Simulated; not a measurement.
# ZrSe2 (P-3m1): notebook

One crystal, ZrSe2, is run at these levels: LDA+U, PBEsol, RPBE; tasks: band structure, single point, equation of state.

Everything below comes from runs of the program. Logs are shortened: lines on timing, memory, paths and dates and some standing lists are left out, and cuts for length are marked.

**Measured values to compare with.**

“Stress-Tuned Optical Transitions in Layered 1T-MX2 (M= Hf, Zr, Sn; X= S, Se) Crystals”, 2022, arxiv:2210.12074 quotes, for a bulk crystal of ZrSe2: band gap 1.2 eV (indirect).

The runs below are set against these values where they give the same quantity.

## (1) Starting point

The structure is trigonal, space group P-3m1 (No. 164). The conventional cell has a = 3.798 Å, b = 3.798 Å, c = 6.192 Å, α = 90.00°, β = 90.00°, γ = 120.00°. Around Zr (site symmetry -3m) lie 6 Se at 2.68 Å. Around Se (site symmetry 3m) lie 3 Zr at 2.68 Å.

## (2) Band structure, LDA+U

input.yaml

```yaml
crystal:
  lattice:
    - [3.798, 0.0, 0.0]
    - [-1.899, 3.2891644836, 0.0]
    - [0.0, 0.0, 6.192]
  atoms:
    - { symbol: Zr, position: [0.0, 0.0, 0.0] }
    - { symbol: Se, position: [0.6666666667, 0.3333333333, 0.75] }
    - { symbol: Se, position: [0.3333333333, 0.6666666667, 0.25] }
hamiltonian:
  xc: lda
  pseudopotentials: { kind: paw }
  hubbard: { sites: [{ species: Zr, l: d, u_eff: 6.2 }] }
kpoints:
  mp_grid: { grid: [8, 8, 5] }
  band_path:
    path:
      - [[0.0, 0.0, 0.0], [0.5, 0.0, 0.0], [0.3333333333, 0.3333333333, 0.0], [0.0, 0.0, 0.0], [0.0, 0.0, 0.5], [0.5, 0.0, 0.5], [0.3333333333, 0.3333333333, 0.5], [0.0, 0.0, 0.5]]
      - [[0.5, 0.0, 0.5], [0.5, 0.0, 0.0]]
      - [[0.3333333333, 0.3333333333, 0.0], [0.3333333333, 0.3333333333, 0.5]]
    npoints: 14
scf:
  occupations: { method: fermi_dirac, width: 0.05 }
  n_extra_bands: 7
output:
  forces: true
  stress: true
  eigenvalues: true
  fatbands: true
  write_density: true
  write_potential: true
  elf: true
  volumetric_format: npy
```

Potentials or basis: built-in PAW.

Command:

```console
> dft run input.yaml --threads 2 --pin off --max-ram 5120MiB --backend cpu --events-out ev --progress --plain --runs-dir out
```

The log of the run:

```text
Warning: RAYON_NUM_THREADS=2 ignored (pool sized by the plan → 2); use --threads N
Zr: projections on atomic orbitals take those of the free atom [Ar 3d10] 4s2 4p6 4d2 5s2, of charge +0.00 (hamiltonian.pseudopotentials.projection_atoms); the dataset's partial waves leave at most 4.4e-6 of an orbital's norm unspanned inside its sphere
Se: projections on atomic orbitals take those of the free atom [Ar] 3d10 4s2 4p4, of charge +0.00 (hamiltonian.pseudopotentials.projection_atoms); the dataset's partial waves leave at most 2.3e-6 of an orbital's norm unspanned inside its sphere
scf.n_extra_bands = 7 over 22 filled bands (N_el = 44.0): the run solves 29 bands
Engine: dft, x86_64-unknown-linux-gnu
Pseudopotentials: kind: paw
Pseudopotential: Zr, paw, valence charge 12, recommended cutoff 420 eV (normal), Zr.paw
Pseudopotential: Se, paw, valence charge 16, recommended cutoff 420 eV (normal), Se.paw
Functional definition: SPW92
  exchange = slater_x
  correlation = pw_c
Crystal: 3 atoms, lattice volume = 77.352 Å³
Basis set: ecut = 420 eV, 1521 PW (Γ)
Bands: 29, of which v1, the nominal top of the filled ones, is band 22 counted from 1 (21 counted from 0)
Symmetry: 12 space group operations
Space group: P-3m1 (ITA 164), of the structure as read, at distance tolerance 4.3e-5 Å
k-points: 40 of 320
Non-local potential: Zr, projectors of the file, l = 0: 3, l = 1: 2, l = 2: 2, l = 3: 2
Non-local potential: Se, projectors of the file, l = 0: 2, l = 1: 2, l = 2: 3, l = 3: 1
PAW form: soft (Blöchl's): semilocal exchange-correlation on the pseudo side does not see the compensation charge
PAW frozen core: Zr, regenerated for the run's functional, and the local potential with it (the file was generated under x = pbe(κ = 0.804, μ = 0.2195149727645171), c = pbe(β = 0.06672455060314922))
PAW frozen core: Se, regenerated for the run's functional, and the local potential with it (the file was generated under x = pbe(κ = 0.804, μ = 0.2195149727645171), c = pbe(β = 0.06672455060314922))
PAW one-centre angular grid: Zr, 590 points (default); XC on 64 Gauss nodes
PAW one-centre angular grid: Se, 590 points (default); XC on 64 Gauss nodes
Initial density: superposition of atomic densities (chi_scale 0.1, normalization cell, long waves of neutral atoms under a Hubbard term (reshape's long-wave potential 0.07 eV rms, cloud 2.95 Å wide))
Initial wavefunctions: pseudopotential atomic-orbital guess
Functional: x = slater, c = lda
SCF iter   1: F=—  HF=-14842.987045 eV  |F-HF|=—  |Δ(HF+E_count)|=         —  Δρ=4.51e-2  dr2=4.37e0  ethr=3.10e-3  ⟨swp⟩=6.0  Hψ=4756  notcnv=0  defer=2
preconditioner: auto → Resta (q_TF=auto, 2.483 Å⁻¹)  ε∞=4.7  [insulator: Δε(μ)=0.530 eV  Ē_g=8.815 eV  σ=0.050 eV  W_gap=0.99  n_scr=22 (ndim 8)  ℏωp=16.9 eV  f_vac=0.029  D(μ)=0.01/eV (n_scr^D=0)  ε∞_Penn≈4.7]
SCF iter   2: F=—  HF=-14842.396298 eV  |F-HF|=—  |Δ(HF+E_count)|=   5.91e-1  Δρ=2.28e-2  dr2=5.66e-1  ethr=3.10e-3  ⟨swp⟩=2.5  Hψ=1812  notcnv=0  defer=61
SCF iter   3: F=—  HF=-14842.372469 eV  |F-HF|=—  |Δ(HF+E_count)|=   2.38e-2  Δρ=8.77e-3  dr2=5.26e-2  ethr=1.29e-3  ⟨swp⟩=2.0  Hψ=1560  notcnv=0  defer=61
SCF iter   4: F=—  HF=-14842.391055 eV  |F-HF|=—  |Δ(HF+E_count)|=   1.86e-2  Δρ=2.04e-3  dr2=3.53e-3  ethr=1.20e-4  ⟨swp⟩=2.1  Hψ=2096  notcnv=0  defer=61
SCF iter   5: F=—  HF=-14842.391010 eV  |F-HF|=—  |Δ(HF+E_count)|=   4.44e-5  Δρ=7.65e-4  dr2=4.39e-4  ethr=8.02e-6  ⟨swp⟩=2.0  Hψ=1985  notcnv=0  defer=61
SCF iter   6: F=—  HF=-14842.390944 eV  |F-HF|=—  |Δ(HF+E_count)|=   6.62e-5  Δρ=2.39e-4  dr2=5.30e-5  ethr=9.98e-7  ⟨swp⟩=2.0  Hψ=1949  notcnv=0  defer=61
SCF iter   7: F=—  HF=-14842.390956 eV  |F-HF|=—  |Δ(HF+E_count)|=   1.23e-5  Δρ=4.59e-5  dr2=2.59e-6  ethr=1.20e-7  ⟨swp⟩=2.0  Hψ=1401  notcnv=0  defer=61
SCF iter   8: F=—  HF=-14842.390958 eV  |F-HF|=—  |Δ(HF+E_count)|=   1.62e-6  Δρ=8.73e-6  dr2=1.23e-7  ethr=5.88e-9  ⟨swp⟩=2.0  Hψ=1370  notcnv=0  defer=61
SCF iter   9: F=-14842.390958 eV  HF=-14842.390958 eV  |F-HF|=7.89e-10  |Δ(HF+E_count)|=   7.81e-8  Δρ=2.31e-6  dr2=6.26e-9  ethr=2.27e-10  ⟨swp⟩=13.5  Hψ=7170  notcnv=0
SCF 1 converged in 9 iterations: F = -14842.390958 eV  dr2 = 6.26e-9
NSCF: frozen V_eff on 129 k-points
SCF converged after 9 iterations
Free energy (F): -14842.390958 eV
Harris-Foulkes:  -14842.390958 eV  (|F-HF|=7.89e-10)
Internal energy: -14842.390958 eV  (E = F + TS)
E sigma→0 (E₀):  -14842.390958 eV
Entropy (-TS):   -0.000000 eV (-0.000 meV/atom)
Fermi energy:    9.419659 eV
--- Per-component energies (eV) ---
  E_band       = -905.918520
  E_kinetic    = 573.017283
  E_local      = -5925.682146  (includes V_loc(G=0)·N_el)
  E_nonlocal   = -1098.809008
  E_hartree    = 2792.546903
  E_xc         = -369.558731
  E_vxc        = -389.939316  (∫ρ·V_xc dr)
  E_hubbard    = 5.053605  (on-site DFT+U / exact-exchange correction)
  E_vhub       = 2.777305  (the Hubbard potential's part of the band-sum identity)
  E_paw        = -6500.461371  (= ΣΔE_a)
  E_vpaw       = 347.624548  (= ΣTr[D̂ρ^β])
  E_aug_tail   = -0.001190  (compensation charges beyond the density's cutoff)
  E_ewald      = -4323.301427
  E_core_change = 4.805125  (= ΣΔE_core)
  E_smearing   = -0.000000  (= −TS)
  E_closure    = 0.000000  (closes the sum)
  Σ components = -14842.390958   (vs F -14842.390958, Δ=0.00e0)
--- Forces (eV/Å), atoms counted from 1 ---
  atom   1  Zr     0.00000000     0.00000000     0.00000000
  atom   2  Se     0.00000000    -0.00000000    -0.32476680
  atom   3  Se     0.00000000     0.00000000     0.32476680
  max |Σ_I F_I| component: 5.55e-17 eV/Å
--- Stress (GPa, compression-positive) ---
        3.247639      -0.000000       0.000000
        0.000000       3.247639      -0.000000
        0.000000      -0.000000       1.306060
  P = ⅓ Tr σ = 2.6004 GPa (26.004 kbar)
--- Band table (eV; the first three rows and the last of 40) ---
  k-point 0: bands = ["-41.9113", "-38.1281", "-38.1281", "-38.1276", "-38.1276", "-38.1214", "-38.1214", "-38.1213", "-38.1213", "-38.1191", "-38.1189", "-19.9457", "-19.8470", "-19.8470", "-4.6408", "-3.3238", "4.2365", "5.9426", "5.9426", "8.5900", "8.5900", "8.6745", "10.8754", "10.8754", "11.2343", "12.9286", "12.9286", "12.9694", "13.3391"]
  k-point 1: bands = ["-41.9109", "-38.1281", "-38.1281", "-38.1276", "-38.1276", "-38.1214", "-38.1214", "-38.1213", "-38.1213", "-38.1192", "-38.1189", "-19.9457", "-19.8470", "-19.8470", "-4.5714", "-3.4314", "4.5201", "5.9566", "5.9566", "7.9860", "8.5342", "8.5342", "10.8727", "10.8727", "11.3892", "13.0469", "13.0469", "13.4244", "13.6322"]
  k-point 2: bands = ["-41.9101", "-38.1282", "-38.1282", "-38.1275", "-38.1275", "-38.1214", "-38.1214", "-38.1213", "-38.1213", "-38.1192", "-38.1188", "-19.9459", "-19.8470", "-19.8470", "-4.4225", "-3.6414", "5.2205", "5.9799", "5.9799", "6.8433", "8.4466", "8.4466", "10.8664", "10.8664", "11.4773", "13.2504", "13.2504", "13.6969", "14.8029"]
  k-point 39: bands = ["-41.9016", "-38.1280", "-38.1277", "-38.1276", "-38.1256", "-38.1215", "-38.1214", "-38.1213", "-38.1211", "-38.1188", "-38.1187", "-19.9840", "-19.9359", "-19.9018", "-3.4017", "-3.2874", "4.7255", "5.0747", "5.6895", "6.1592", "6.5425", "6.9110", "11.2707", "11.9686", "12.0341", "12.7740", "13.5073", "15.1211", "15.9365"]
Occupation matrices written to <dir>
```

Wall time 6.4 s (2 threads of AMD EPYC 7B13 (Zen 3), shared host); peak memory 0.6 GiB.

Results:

* Free energy: -14842.3910 eV
* Pressure: 2.6 GPa
* Largest force: 0.325 eV/Å
* Band gap on the k mesh: 1.52 eV, indirect (least direct gap 2.18 eV)
* Band gap along the path: 1.49 eV, indirect (least direct gap 2.18 eV)

Forces in eV/Å, atoms in the order of the input:
```
Zr   0.000  0.000  0.000
Se   0.000  0.000 -0.325
Se   0.000  0.000  0.325
```

Levels at the corners of the path, in eV from the valence-band top:
```
point  band 20  band 21  band 22  band 23  band 24  band 25
    Γ    -0.10    -0.10    -0.02     2.18     2.18     2.54
    M    -2.45    -2.22    -1.47     1.60     3.43     3.72
    K    -2.24    -2.24    -1.87     2.87     3.34     3.34
    Γ    -0.10    -0.10    -0.02     2.18     2.18     2.54
    A    -2.13    -0.26    -0.26     2.17     2.17     2.80
    L    -2.45    -1.18    -1.05     1.49     3.34     3.75
    H    -2.48    -2.05    -2.05     2.95     3.13     3.13
    A    -2.13    -0.26    -0.26     2.17     2.17     2.80
    L    -2.45    -1.18    -1.05     1.49     3.34     3.75
    M    -2.45    -2.22    -1.47     1.60     3.43     3.72
    K    -2.24    -2.24    -1.87     2.87     3.34     3.34
    H    -2.48    -2.05    -2.05     2.95     3.13     3.13
```

Eigenvalues of the final occupation matrices:
```
  site  spin  trace               eigenvalues
site 1     1   1.18  0.12 0.13 0.13 0.40 0.40
```

Caveat: the PAW data sets come from PBE, with cores solved anew for the run's functional, which leaves a small shift of forces and pressure.

## (3) Band structure, PBEsol

input.yaml: that of step 2 with these lines changed.

```diff
@@ -10,5 +10,4 @@
 hamiltonian:
-  xc: lda
+  xc: pbesol
   pseudopotentials: { kind: paw }
-  hubbard: { sites: [{ species: Zr, l: d, u_eff: 6.2 }] }
 kpoints:
@@ -28,3 +27,3 @@
   eigenvalues: true
-  fatbands: true
+  fatbands: false
   write_density: true
```

Potentials or basis: built-in PAW.

Command:

```console
> dft run input.yaml --threads 2 --pin off --max-ram 5120MiB --backend cpu --events-out ev --progress --plain --runs-dir out
```

The log of the run:

```text
Warning: RAYON_NUM_THREADS=2 ignored (pool sized by the plan → 2); use --threads N
scf.n_extra_bands = 7 over 22 filled bands (N_el = 44.0): the run solves 29 bands
[... 4 set-up lines as earlier in the session ...]
Functional definition: PBEsol
  exchange = pbesol_x
  correlation = pbesol_c
Crystal: 3 atoms, lattice volume = 77.352 Å³
Basis set: ecut = 420 eV, 1521 PW (Γ), exchange–correlation on 54×54×90 points (8 copies of the dense FFT grid, shifted against one another)
Bands: 29, of which v1, the nominal top of the filled ones, is band 22 counted from 1 (21 counted from 0)
[... 2 set-up lines as earlier in the session ...]
k-points: 40 of 320
[... 7 set-up lines as earlier in the session ...]
Initial density: superposition of atomic densities (neutral atoms: chi_scale 0, normalization atom), corrected by the library's trained network
[... 1 set-up line as earlier in the session ...]
Functional: x = pbesol(κ = 0.804, μ = 0.12345679012345678), c = pbesol(β = 0.046)
SCF iter   1: F=—  HF=-14981.061038 eV  |F-HF|=—  |Δ(HF+E_count)|=         —  Δρ=2.46e-3  dr2=7.37e-3  ethr=1.77e-3  ⟨swp⟩=5.8  Hψ=4848  notcnv=0  defer=14
preconditioner: auto → Resta (q_TF=auto, 2.483 Å⁻¹)  ε∞=4.5  [insulator: Δε(μ)=0.336 eV  Ē_g=8.983 eV  σ=0.050 eV  W_gap=0.93  n_scr=22 (ndim 8)  ℏωp=16.9 eV  f_vac=0.068  D(μ)=0.05/eV (n_scr^D=0)  ε∞_Penn≈4.5]
SCF iter   2: F=—  HF=-14981.059364 eV  |F-HF|=—  |Δ(HF+E_count)|=   1.67e-3  Δρ=1.22e-3  dr2=9.54e-4  ethr=1.67e-5  ⟨swp⟩=2.7  Hψ=2396  notcnv=0  defer=26
SCF iter   3: F=—  HF=-14981.059449 eV  |F-HF|=—  |Δ(HF+E_count)|=   8.49e-5  Δρ=6.46e-4  dr2=3.09e-4  ethr=2.17e-6  ⟨swp⟩=1.3  Hψ=1110  notcnv=0  defer=26
SCF iter   4: F=—  HF=-14981.059547 eV  |F-HF|=—  |Δ(HF+E_count)|=   9.78e-5  Δρ=1.00e-4  dr2=1.35e-5  ethr=7.02e-7  ⟨swp⟩=2.0  Hψ=1414  notcnv=0  defer=26
SCF iter   5: F=—  HF=-14981.059557 eV  |F-HF|=—  |Δ(HF+E_count)|=   9.85e-6  Δρ=3.09e-5  dr2=7.43e-7  ethr=3.06e-8  ⟨swp⟩=2.0  Hψ=1412  notcnv=0  defer=26
SCF iter   6: F=—  HF=-14981.059558 eV  |F-HF|=—  |Δ(HF+E_count)|=   1.08e-6  Δρ=1.24e-5  dr2=1.54e-7  ethr=2.27e-10  ⟨swp⟩=12.4  Hψ=9444  notcnv=0
SCF iter   7: F=-14981.059558 eV  HF=-14981.059558 eV  |F-HF|=2.47e-9  |Δ(HF+E_count)|=   2.66e-7  Δρ=2.41e-6  dr2=8.53e-9  ethr=2.27e-10  ⟨swp⟩=9.0  Hψ=7535  notcnv=0
SCF 1 converged in 7 iterations: F = -14981.059558 eV  dr2 = 8.53e-9
NSCF: frozen V_eff on 129 k-points
SCF converged after 7 iterations
Free energy (F): -14981.059558 eV
Harris-Foulkes:  -14981.059558 eV  (|F-HF|=2.47e-9)
Internal energy: -14981.058977 eV  (E = F + TS)
E sigma→0 (E₀):  -14981.059268 eV
Entropy (-TS):   -0.000580 eV (-0.193 meV/atom)
Fermi energy:    8.757035 eV
--- Per-component energies (eV) ---
  E_band       = -903.693328
  E_kinetic    = 569.951386
  E_local      = -5906.588176  (includes V_loc(G=0)·N_el)
  E_nonlocal   = -1106.224947
  E_hartree    = 2785.245599
  E_xc         = -367.820615
  E_vxc        = -387.371177  (∫ρ·V_xc dr)
  E_paw        = -6634.502246  (= ΣΔE_a)
  E_vpaw       = 356.050514  (= ΣTr[D̂ρ^β])
  E_aug_tail   = -0.001173  (compensation charges beyond the density's cutoff)
  E_ewald      = -4323.301427
  E_core_change = 2.182621  (= ΣΔE_core)
  E_smearing   = -0.000580  (= −TS)
  E_closure    = -0.000000  (closes the sum)
  Σ components = -14981.059558   (vs F -14981.059558, Δ=0.00e0)
--- Forces (eV/Å), atoms counted from 1 ---
  atom   1  Zr     0.00000000    -0.00000000     0.00000000
  atom   2  Se     0.00000000    -0.00000000    -0.08331255
  atom   3  Se     0.00000000     0.00000000     0.08331255
  max |Σ_I F_I| component: 1.39e-17 eV/Å
--- Stress (GPa, compression-positive) ---
       -1.890195       0.000000       0.000000
       -0.000000      -1.890195      -0.000000
       -0.000000      -0.000000       0.177601
  P = ⅓ Tr σ = -1.2009 GPa (-12.009 kbar)
--- Band table (eV; the first three rows and the last of 40) ---
  k-point 0: bands = ["-40.7683", "-38.3596", "-38.3596", "-38.3595", "-38.3595", "-38.3536", "-38.3534", "-38.3520", "-38.3520", "-38.3518", "-38.3518", "-18.8496", "-18.7370", "-18.7370", "-4.6443", "-3.3782", "3.8702", "5.8582", "5.8582", "8.5411", "8.5411", "8.5907", "9.6081", "9.6081", "10.1321", "12.9280", "12.9280", "13.1693", "13.5280"]
  k-point 1: bands = ["-40.7683", "-38.3597", "-38.3597", "-38.3595", "-38.3595", "-38.3536", "-38.3534", "-38.3520", "-38.3520", "-38.3518", "-38.3518", "-18.8498", "-18.7370", "-18.7370", "-4.5725", "-3.4899", "4.1514", "5.8741", "5.8741", "7.8540", "8.4823", "8.4823", "9.5986", "9.5986", "10.3584", "13.0608", "13.0608", "13.6387", "13.7967"]
  k-point 2: bands = ["-40.7683", "-38.3598", "-38.3598", "-38.3594", "-38.3594", "-38.3536", "-38.3535", "-38.3520", "-38.3520", "-38.3517", "-38.3517", "-18.8499", "-18.7370", "-18.7370", "-4.4154", "-3.7091", "4.8083", "5.9006", "5.9006", "6.7409", "8.3900", "8.3900", "9.5826", "9.5826", "10.4952", "13.2878", "13.2878", "13.9221", "14.9433"]
  k-point 39: bands = ["-40.7576", "-38.3597", "-38.3596", "-38.3595", "-38.3561", "-38.3532", "-38.3532", "-38.3517", "-38.3517", "-38.3516", "-38.3515", "-18.8892", "-18.8373", "-18.7994", "-3.5291", "-3.3779", "4.5277", "4.8809", "5.5506", "6.1491", "6.4823", "6.8350", "10.0702", "10.8581", "10.9690", "12.9544", "13.7731", "15.3147", "16.1362"]
```

It took 4.2 s on 2 threads of AMD EPYC 7B13 (Zen 3), shared host; peak memory 0.51 GiB.

What came out:

| Quantity | Value |
| --- | --- |
| Free energy | -14981.0596 eV |
| Pressure | -1.2 GPa |
| Largest force | 0.083 eV/Å |
| Band gap on the k mesh | 0.36 eV, indirect (least direct gap 1.02 eV) |
| Band gap along the path | 0.32 eV, indirect (least direct gap 1.02 eV) |

Forces on the atoms (eV/Å):
```
Zr   0.000  0.000  0.000
Se   0.000  0.000 -0.083
Se   0.000  0.000  0.083
```

Levels at the corners of the path, in eV from the valence-band top:
```tsv
point	band 18	band 19	band 20	band 21	band 22	band 23	band 24	band 25	band 26	band 27
Γ	-2.74	-2.74	-0.06	-0.06	-0.01	1.01	1.01	1.54	4.33	4.33
M	-2.97	-2.70	-2.51	-2.16	-1.37	0.52	2.49	2.82	4.81	5.07
K	-3.59	-3.59	-2.33	-2.33	-1.76	1.65	2.57	2.57	4.05	4.05
Γ	-2.74	-2.74	-0.06	-0.06	-0.01	1.01	1.01	1.54	4.33	4.33
A	-2.69	-2.69	-2.10	-0.22	-0.22	0.98	0.98	1.91	4.73	4.73
L	-3.63	-2.69	-2.54	-1.06	-0.99	0.32	2.48	2.81	4.49	4.87
H	-3.76	-3.39	-2.39	-2.01	-2.01	1.71	2.16	2.16	4.87	4.87
A	-2.69	-2.69	-2.10	-0.22	-0.22	0.98	0.98	1.91	4.73	4.73
L	-3.63	-2.69	-2.54	-1.06	-0.99	0.32	2.48	2.81	4.49	4.87
M	-2.97	-2.70	-2.51	-2.16	-1.37	0.52	2.49	2.82	4.81	5.07
K	-3.59	-3.59	-2.33	-2.33	-1.76	1.65	2.57	2.57	4.05	4.05
H	-3.76	-3.39	-2.39	-2.01	-2.01	1.71	2.16	2.16	4.87	4.87
```

Caveat: this functional lacks dispersion, which binds the layers, so the pressure and a relaxed spacing across them are unreliable; the PAW data sets come from PBE, with cores solved anew for the run's functional, which leaves a small shift of forces and pressure.

(Part 1 of 2 ends here.)
